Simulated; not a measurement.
Structure: TlI (started from an entry of an open crystallographic database), at its r2SCAN+rVV10 minimum. Space group Cmcm (No. 63), orthorhombic; conventional cell a = 4.574 Å, b = 12.842 Å, c = 5.202 Å, 38.20 Å³ an atom. Around Tl lie 7 I at 3.32–3.85 Å; around I lie 7 Tl at 3.32–3.85 Å.

```
CELL_PARAMETERS angstrom
2.28720 -6.42112 0.00000
2.28720 6.42112 0.00000
0.00000 0.00000 5.20162
ATOMIC_POSITIONS crystal
Tl 0.60399 0.39601 0.25000
Tl 0.39601 0.60399 0.75000
I 0.86250 0.13750 0.25000
I 0.13750 0.86250 0.75000
```

3 runs of the program on this cell differ in the functional (and in the settings that go with it). Levels are in eV from each run's valence top; v1 is the last filled band, c1 the first empty one.

Run A, mean stress -1.9 GPa (compression positive):
```tsv
point	v4	v3	v2	v1	c1	c2
Γ	-1.19	-1.13	-1.11	-0.72	4.47	4.64
Y	-1.61	-0.78	-0.71	-0.37	2.44	4.09
C₀	-1.06	-0.92	-0.63	-0.36	2.25	2.27
Z	-0.78	-0.78	-0.07	-0.07	2.79	2.79
A₀	-1.71	-1.71	-0.91	-0.91	3.39	3.39
T	-0.69	-0.69	-0.15	-0.15	2.15	2.15
```

Run B, mean stress +1.1 GPa (compression positive):
```tsv
point	v4	v3	v2	v1	c1	c2
Γ	-1.50	-1.42	-1.40	-0.95	5.31	5.49
Y	-1.93	-0.99	-0.94	-0.50	3.19	4.92
C₀	-1.37	-1.20	-0.70	-0.42	2.96	3.05
Z	-1.09	-1.09	-0.14	-0.14	3.56	3.56
A₀	-1.95	-1.95	-1.15	-1.15	4.16	4.16
T	-0.98	-0.98	-0.13	-0.13	2.91	2.91
```

Run C, mean stress +1.1 GPa (compression positive):
```tsv
point	v4	v3	v2	v1	c1	c2
Γ	-1.56	-1.48	-1.47	-1.01	5.96	6.16
Y	-2.01	-1.04	-0.97	-0.54	3.81	5.58
C₀	-1.42	-1.24	-0.73	-0.46	3.58	3.67
Z	-1.14	-1.14	-0.16	-0.16	4.18	4.18
A₀	-2.03	-2.03	-1.20	-1.20	4.81	4.81
T	-1.02	-1.02	-0.15	-0.15	3.52	3.52
```

Problem. Match the runs to LDA, HSE06, PBE0.

Solution. A is LDA, B is HSE06, C is PBE0. In order of the gap: LDA 1.86, HSE06 2.62, PBE0 3.21 eV.

The values are computed, spin-unpolarised, and not measurements.

Spin-orbit coupling is left out; in compounds of Pb, Bi, Tl or Hg it can lower a gap by up to about 1 eV, split its edges or invert the bands.

The program warns that its thresholds are loose for a hybrid's stress.

The meshes of the hybrids are coarse, so their gaps aren't converged to the digits shown.

Cost: 6 timed runs behind this (inputs of 4 atoms) took 7.6 s to 8.4 min of wall time each (median 39 s), on 2 threads of Intel Xeon Platinum 8375C (Ice Lake). Among them: LDA single point, 7.6 s; PBE band structure, 12 s; r2SCAN+rVV10 relaxation, 63 s; HSE06 single point, 7.9 min; PBE0 single point, 8.4 min. Launch command: `dft run input.yaml --threads 2 --pin off --max-ram 2211MiB --backend cpu --events-out ev --progress --plain --runs-dir out`. Each time covers all that its run computed. The hosts were shared, so the times are rough. The program was a development build.
